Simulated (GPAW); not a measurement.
# ErSe (Fm-3m) in GPAW: reference runs

Aim: a first look at ErSe with PBE, on the cell as given and on a disturbed one.

Everything below comes from runs of GPAW 26.7.0. Logs are shortened: lines on timing, memory, paths and dates and some standing lists are left out, and cuts for length are marked. The log counts tension as positive stress, the text compression.

## Step 1: The crystal as given

Symmetry: Fm-3m, No. 225, cubic system. The conventional cell has a = 5.675 Å, b = 5.675 Å, c = 5.675 Å, α = 90.00°, β = 90.00°, γ = 90.00°. Er (site symmetry m-3m) has 6 Se at 2.84 Å as nearest neighbours. Around Se (site symmetry m-3m) lie 6 Er at 2.84 Å.

The cell comes from a database or a generator and needn't be the stable form of this composition.

## Step 2: Single point, PBE, collinear spin, ferromagnetic start (atoms moved at random, drawn with an rms of 0.05 Å)

The input, run.py:

```python
from ase.dft.bandgap import bandgap
from ase.io import read, write
from ase.units import GPa
from gpaw import GPAW, PW

atoms = read('POSCAR')
atoms.set_initial_magnetic_moments([3.0, 0.0])

calc = GPAW(mode=PW(800),
            xc='PBE',
            kpts={'size': (8, 8, 8), 'gamma': True},
            occupations={'name': 'fermi-dirac', 'width': 0.05},
            nbands=28,
            convergence={'density': 1e-05, 'energy': 1e-05},
            maxiter=150,
            txt='gpaw.txt')
atoms.calc = calc
energy = atoms.get_potential_energy()
forces = atoms.get_forces()
stress = atoms.get_stress()
calc.write('gs.gpw')
write('result.traj', atoms)
print(f'Energy: {energy:.6f} eV')
print('Forces (eV/A):')
print(forces.round(4))
print('Stress (GPa):', (stress / GPa).round(3))
print('Moments:', calc.get_magnetic_moments().round(3))
print('Fermi level:', round(calc.get_fermi_level(), 4), 'eV')
print(f'Gap: {bandgap(calc)[0]:.4f} eV, direct: {bandgap(calc, direct=True)[0]:.4f} eV')
```

The input, POSCAR:

```
ErSe
1.0
    0.0000000000      2.8374238448      2.8374238448
    2.8374238448      0.0000000000      2.8374238448
    2.8374238448      2.8374238448      0.0000000000
Er Se
1 1
Direct
    0.0032210000      0.0037910000      0.0045170000
    0.4847570000      0.5193150000      0.5002900000
```

Potentials or basis: GPAW PAW data sets (gpaw-data 1.2.1), pw.

Command:

```console
OMP_NUM_THREADS=1 python run.py
```

gpaw.txt:

```text
__  _  _
 | _ |_)|_||  |
 |__||  | ||/\| - 26.7.0

Input parameters:
  mode=PW(ecut=800.0),
  convergence={'density': 1e-05, 'energy': 1e-05},
  kpts=MonkhorstPack(size=(8, 8, 8), gamma=True),
  maxiter=150,
  nbands=28,
  occupations=Occupations(name='fermi-dirac', width=0.05),
  xc=XC(name='PBE')

Diagonalizing LCAO Hamiltonian
Converting LCAO to pw mode

                Se

       Er

Atoms  # Å, Bohr magnetons
|   | symbol |        x |        y |        z |    initial magnetic moments |
|---|--------|----------|----------|----------|-----------------------------|
| 0 |     Er | 0.023573 | 0.021956 | 0.019896 | ( 0.0000,  0.0000,  3.0000) |
| 1 |     Se | 2.893052 | 2.794996 | 2.848978 | ( 0.0000,  0.0000,  0.0000) |

Unit cell  # Å
| periodic |        x |        y |        z |  lengths |    angles |
|----------|----------|----------|----------|----------|-----------|
|      yes | 0.000000 | 2.837424 | 2.837424 | 4.012723 | 60.000000 |
|      yes | 2.837424 | 0.000000 | 2.837424 | 4.012723 | 60.000000 |
|      yes | 2.837424 | 2.837424 | 0.000000 | 4.012723 | 60.000000 |

Number of symmetries: 1
Symmetry operations  # r_c * U_cc + t_c -> r_c
|   | kind |            matrix            |
|---|------|------------------------------|
| 0 |  E   |  1, 0, 0,  0, 1, 0,  0, 0, 1 |

BZ-sampling:
  Number of BZ points: 512
  Number of IBZ points: 260

  Monkhorst-Pack size: [8, 8, 8]
  Monkhorst-Pack shift: [0.0625, 0.0625, 0.0625]

K-points  # in reciprocal-cell coordinates
|     |                                coordinates |     weight |
|-----|--------------------------------------------|------------|
|   0 | (  0.00000000,   0.00000000,   0.00000000) | 0.00195312 |
|   1 | (  0.00000000,   0.00000000,   0.12500000) | 0.00390625 |
|   2 | (  0.00000000,   0.00000000,   0.25000000) | 0.00390625 |
|   3 | (  0.00000000,   0.00000000,   0.37500000) | 0.00390625 |
|   4 | (  0.00000000,   0.00000000,   0.50000000) | 0.00195312 |
|   5 | (  0.00000000,   0.12500000,  -0.37500000) | 0.00390625 |
|   6 | (  0.00000000,   0.12500000,  -0.25000000) | 0.00390625 |
|   7 | (  0.00000000,   0.12500000,  -0.12500000) | 0.00390625 |
|   8 | (  0.00000000,   0.12500000,   0.00000000) | 0.00390625 |
|   9 | (  0.00000000,   0.12500000,   0.12500000) | 0.00390625 |
| ... |                                            |            |
| 259 | (  0.50000000,   0.50000000,   0.50000000) | 0.00195312 |

Plane wave coefficients: 2397
Cutoff: 800.0 eV

Spin-components: 2 (collinear spins)
Bands:           28
Projectors:      13
Spin-degeneracy: 1
Datatype:        complex128

Density:
  Valence electrons: 28.0
  Components: 2
  Grid points: [27 27 27]
  Charge: 0.0  # |e|

Potential:
  Grid points: [27 27 27]

species:
  Er:
    name:    Erbium
    Z:       68.0
    valence: 22
    core:    46
    charge:  0.0  # [|e|]
    compensation charges:
      type: gauss
      rc: 0.35  # [Å]
      lmax: 2
    cutoffs:
      filter: 1.16  # [Å]
      core: 1.71  # [Å]
    projectors
    | kind |    occ | energy [eV] | rcut [Å] |
    |------|--------|-------------|----------|
    |   5s |  2.000 |     -51.863 |    1.164 |
    |   6s |  2.000 |      -3.832 |    1.164 |
    |   5p |  6.000 |     -26.385 |    1.164 |
    |   6p |  0.000 |      -1.134 |    1.164 |
    |   5d |  0.000 |      -0.915 |    1.164 |
    |   4f | 12.000 |      -3.131 |    1.164 |
    |    d |        |      26.296 |    1.164 |
    |    f |        |      24.080 |    1.164 |

    Using partial waves for Er as LCAO basis

  Se:
    name:    Selenium
    Z:       34.0
    valence: 6
    core:    28
    charge:  0.0  # [|e|]
    compensation charges:
      type: gauss
      rc: 0.27  # [Å]
      lmax: 2
    cutoffs:
      filter: 1.77  # [Å]
      core: 2.67  # [Å]
    projectors
    | kind |    occ | energy [eV] | rcut [Å] |
    |------|--------|-------------|----------|
    |   4s |  2.000 |     -17.277 |    0.847 |
    |   4p |  4.000 |      -6.512 |    1.005 |
    |    s |        |       9.935 |    0.847 |
    |    p |        |      20.699 |    1.005 |
    |    d |        |       0.000 |    0.847 |

    Using partial waves for Se as LCAO basis

Reference energy: -422200.361837  # eV

eigensolver:
  PPCG
  Converge bands: occupied
  niter=2

density mixing:
  MSR1-Mixer
  Pratt-step length: 0.05
  Maximum mixing coefficient: 0.75
  Old densities: 10
  SVD Regularization: 0.005
  Good broyden scale: 1.0
  Trust region scale: 1.0
  Backstep threshold: 4.0
  History deletion threshold: 6.0
  Fourier metric: weight=20.0, sigma=0.015

occupation numbers:
  Fermi-Dirac:
    width: 0.0500  # eV

poisson solver:
  ecut: 6400.0  # eV

xc functional:
  name: PBE with 2 nearest neighbor stencil

convergence criteria:
- Maximum integral of absolute [dens]ity change: 1e-05 electrons / valence electron
- Maximum [total energy] change in last 3 cyles: 1e-05 eV / valence electron
- Maximum integral of absolute [eigenst]ate change: 4e-08 eV^2 / valence electron
maximum number of iterations: 150

SCF iterations
|iter     | |      energy | eigst |  dens |  magmom |
|---------|-|-------------|-------|-------|---------|
|iter:   1| |  -20.370371 | -0.14 |       |  +2.8274|
|iter:   2| |  -11.349199 | -1.18 | -0.52 |  +2.7042|
|iter:   3| |  -10.071326 | -1.62 | -0.99 |  +2.6423|
|iter:   4| |  -10.446317 | -1.15 | -1.16 |  +2.4739|
|iter:   5| |   -9.723255 | -1.67 | -0.96 |  +2.5293|
|iter:   6| |   -9.792596 | -2.66 | -1.52 |  +2.4116|
|iter:   7| |   -9.754850 | -2.87 | -1.49 |  +2.2791|
|iter:   8| |   -9.745231 | -3.22 | -1.90 |  +2.2356|
|iter:   9| |   -9.745117 | -5.39 | -2.42 |  +2.2244|
|iter:  10| |   -9.744823 | -5.16 | -2.51 |  +2.2119|
|iter:  11| |   -9.744870 | -6.12 | -2.76 |  +2.2089|
|iter:  12| |   -9.744873c| -6.06 | -2.82 |  +2.2051|
|iter:  13| |   -9.744985c| -6.06 | -3.14 |  +2.1982|
|iter:  14| |   -9.745044c| -6.59 | -3.33 |  +2.1951|
|iter:  15| |   -9.745048c| -7.22 | -3.23 |  +2.1939|
|iter:  16| |   -9.745077c| -6.78 | -3.63 |  +2.1915|
|iter:  17| |   -9.745085c| -7.81c| -4.12 |  +2.1911|
|iter:  18| |   -9.745084c| -8.45c| -3.89 |  +2.1912|
|iter:  19| |   -9.745085c| -7.65c| -4.51 |  +2.1910|
|iter:  20| |   -9.745086c| -8.08c| -4.94 |  +2.1910|
|iter:  21| |   -9.745086c| -8.26c| -4.73 |  +2.1910|
|iter:  22| |   -9.745086c| -8.86c| -5.25c|  +2.1910|

Converged in 22 steps
Energy contributions relative to reference atoms: (reference = -422200.361837)

Energy contributions:
  Kinetic:         -24.560312
  Coulomb:          23.205733
  Zero:              0.542491
  External:          0.000000
  Xc:               -8.851095
  Entropy:          -0.163805
  Spinorbit:         0.000000
  ----------------------------
  Free energy:      -9.826988
  Extrapolated:     -9.745086

dipole moment: (-27.463815, -27.573909, -27.574880)  # |e|*Ang

Total magnetic moment: (0.000000, 0.000000, 2.190977)

Local magnetic moments
|        x |        y |        z |
|----------|----------|----------|
| 0.000000 | 0.000000 | 2.272446 |  # Er   0
| 0.000000 | 0.000000 | 0.005705 |  # Se   1

Fermi level: 9.870
Eigenvalues  # (at kpt = [0.000, 0.000, 0.000])
| band index |      eig [eV] | occ [0-1] |      eig [eV] | occ [0-1] |
|------------|---------------|-----------|---------------|-----------|
|          0 |       -39.282 |     1.000 |       -38.308 |     1.000 |
|        ... |               |           |               |           |
|          4 |        -4.854 |     1.000 |        -4.856 |     1.000 |
|          5 |         6.933 |     1.000 |         7.244 |     1.000 |
|          6 |         6.934 |     1.000 |         7.246 |     1.000 |
|          7 |         6.934 |     1.000 |         7.246 |     1.000 |
|          8 |         7.984 |     1.000 |         9.706 |     0.964 |
|          9 |         8.100 |     1.000 |         9.878 |     0.460 |
[... 8 lines left out ...]
|         18 |        11.294 |     0.000 |        11.226 |     0.000 |
|         19 |        11.993 |     0.000 |        12.118 |     0.000 |
|        ... |               |           |               |           |
|         27 |        25.154 |     0.000 |        25.222 |     0.000 |

No gap
No difference between direct/indirect transitions

Forces  # eV/Ang
|        x |        y |        z |
|----------|----------|----------|
|  0.21682 | -0.44073 | -0.05622 |  # Er   0
| -0.21687 |  0.44082 |  0.05623 |  # Se   1

Stress tensor  # eV/Ang^3
|         x |         y |         z |
|-----------|-----------|-----------|
| -0.040184 | -0.000451 | -0.000058 |
| -0.000451 | -0.042636 |  0.000117 |
| -0.000058 |  0.000117 | -0.039436 |

# Writing to gs.gpw (mode='')
```

Run time: 25 min. Hardware: 1 thread of Arm Neoverse V1, shared host; peak memory 0.93 GiB.

Results:

```yaml
Free_energy: -9.8270 eV
Pressure: 6.5 GPa
Largest_force: 0.494 eV/Å
Band_gap_on_the_k_mesh: none (metal or under the smearing width)
Net_moment: 2.19 μB per cell
Site_moments: Er +2.27; Se +0.01 μB
```

Forces in eV/Å, atoms in the order of the input:
```
Er   0.217 -0.441 -0.056
Se  -0.217  0.441  0.056
```

Stress tensor (GPa, compression positive):
```
 6.44  0.07  0.01
 0.07  6.83 -0.02
 0.01 -0.02  6.32
```

Caveat: one-centre terms of the f shell are cut off; the magnetic or orbital state may not be the lowest; spin-orbit coupling is left out, which moves the levels of the heavy elements; without U or exact exchange the f levels are misplaced, which can close gaps and shift moments and volumes.

## Step 3: Single point, PBE, collinear spin, ferromagnetic start

Changes to run.py since step 2:

```diff
@@ -1,7 +1,15 @@
+from ase import Atoms
 from ase.dft.bandgap import bandgap
-from ase.io import read, write
-from ase.units import GPa
+from ase.io import write
+from ase.units import Bohr, GPa
 from gpaw import GPAW, PW
+from gpaw.elf import elf_from_dft_calculation
 
-atoms = read('POSCAR')
+atoms = Atoms(['Er', 'Se'],
+              cell=[[0.0, 2.8374238448, 2.8374238448],
+                    [2.8374238448, 0.0, 2.8374238448],
+                    [2.8374238448, 2.8374238448, 0.0]],
+              scaled_positions=[[0.0, 0.0, 0.0],
+                                [0.5, 0.5, 0.5]],
+              pbc=True)
 atoms.set_initial_magnetic_moments([3.0, 0.0])
@@ -29 +37,7 @@
 print(f'Gap: {bandgap(calc)[0]:.4f} eV, direct: {bandgap(calc, direct=True)[0]:.4f} eV')
+
+# fields on the real-space grid
+write('density.cube', atoms, data=calc.get_pseudo_density() * Bohr**3)
+write('potential.cube', atoms, data=calc.get_electrostatic_potential())
+write('spin.cube', atoms, data=(calc.get_pseudo_density(spin=0) - calc.get_pseudo_density(spin=1)) * Bohr**3)
+write('elf.cube', atoms, data=elf_from_dft_calculation(calc).data)
```

Potentials or basis: GPAW PAW data sets (gpaw-data 1.2.1), pw.

Command:

```console
OMP_NUM_THREADS=1 python run.py
```

gpaw.txt:

```text
__  _  _
 | _ |_)|_||  |
 |__||  | ||/\| - 26.7.0

Input parameters:
  mode=PW(ecut=800.0),
  convergence={'density': 1e-05, 'energy': 1e-05},
  kpts=MonkhorstPack(size=(8, 8, 8), gamma=True),
  maxiter=150,
  nbands=28,
  occupations=Occupations(name='fermi-dirac', width=0.05),
  xc=XC(name='PBE')

Diagonalizing LCAO Hamiltonian
Converting LCAO to pw mode

                Se

       Er

Atoms  # Å, Bohr magnetons
|   | symbol |        x |        y |        z |    initial magnetic moments |
|---|--------|----------|----------|----------|-----------------------------|
| 0 |     Er | 0.000000 | 0.000000 | 0.000000 | ( 0.0000,  0.0000,  3.0000) |
| 1 |     Se | 2.837424 | 2.837424 | 2.837424 | ( 0.0000,  0.0000,  0.0000) |

Unit cell  # Å
| periodic |        x |        y |        z |  lengths |    angles |
|----------|----------|----------|----------|----------|-----------|
[... 226 lines left out ...]
|----------|----------|----------|
| 0.000000 | 0.000000 | 2.273979 |  # Er   0
| 0.000000 | 0.000000 | 0.005718 |  # Se   1

Fermi level: 9.866
Eigenvalues  # (at kpt = [0.000, 0.000, 0.000])
| band index |      eig [eV] | occ [0-1] |      eig [eV] | occ [0-1] |
|------------|---------------|-----------|---------------|-----------|
|          0 |       -39.286 |     1.000 |       -38.311 |     1.000 |
|        ... |               |           |               |           |
|          4 |        -4.854 |     1.000 |        -4.856 |     1.000 |
|          5 |         6.941 |     1.000 |         7.261 |     1.000 |
|          6 |         6.941 |     1.000 |         7.261 |     1.000 |
|          7 |         6.941 |     1.000 |         7.261 |     1.000 |
|          8 |         7.979 |     1.000 |         9.702 |     0.963 |
|          9 |         8.095 |     1.000 |         9.874 |     0.459 |
[... 8 lines left out ...]
|         18 |        11.295 |     0.000 |        11.227 |     0.000 |
|         19 |        11.983 |     0.000 |        12.108 |     0.000 |
|        ... |               |           |               |           |
|         27 |        25.127 |     0.000 |        25.194 |     0.000 |

No gap
No difference between direct/indirect transitions

Forces  # eV/Ang
|        x |       y |        z |
|----------|---------|----------|
| -0.00000 | 0.00000 | -0.00000 |  # Er   0
| -0.00000 | 0.00000 |  0.00000 |  # Se   1

Stress tensor  # eV/Ang^3
|         x |         y |         z |
|-----------|-----------|-----------|
| -0.039603 |  0.000000 |  0.000000 |
|  0.000000 | -0.039603 |  0.000000 |
|  0.000000 |  0.000000 | -0.039603 |

# Writing to gs.gpw (mode='')
```

It took 2.3 min on 1 thread of Arm Neoverse V1, shared host; peak memory 0.27 GiB.

Results:

```
Free energy            : -9.8448 eV
Pressure               : 6.3 GPa
Band gap on the k mesh : none (metal or under the smearing width)
Net moment             : 2.19 μB per cell
Site moments           : Er +2.27; Se +0.01 μB
```

Levels at points of the mesh, in eV from the Fermi level:
Spin up:
| k point | band 13 | band 14 | band 15 | band 16 | band 17 | band 18 |
| --- | --- | --- | --- | --- | --- | --- |
| (0.00, 0.00, 0.00) | -1.12 | -1.12 | -1.12 | 1.12 | 1.12 | 1.12 |
| (0.50, 0.50, 0.00) | -1.80 | -1.51 | -1.51 | -1.09 | 2.90 | 3.46 |
| (0.50, 0.50, 0.50) | -1.81 | -1.79 | -1.77 | 2.83 | 4.03 | 4.24 |
Spin down:
```csv
k point,band 10,band 11,band 12,band 13,band 14,band 15,band 16,band 17,band 18,band 19
"(0.00, 0.00, 0.00)",0.01,0.01,0.01,0.36,0.36,0.36,1.16,1.16,1.16,1.36
"(0.50, 0.50, 0.00)",-0.08,-0.08,-0.06,-0.06,-0.02,0.17,0.17,2.95,3.64,5.62
"(0.50, 0.50, 0.50)",-0.12,-0.12,-0.05,-0.05,-0.02,0.01,2.85,4.12,4.38,4.38
```

Caveat: one-centre terms of the f shell are cut off; the magnetic or orbital state may not be the lowest; spin-orbit coupling is left out, which moves the levels of the heavy elements; without U or exact exchange the f levels are misplaced, which can close gaps and shift moments and volumes.
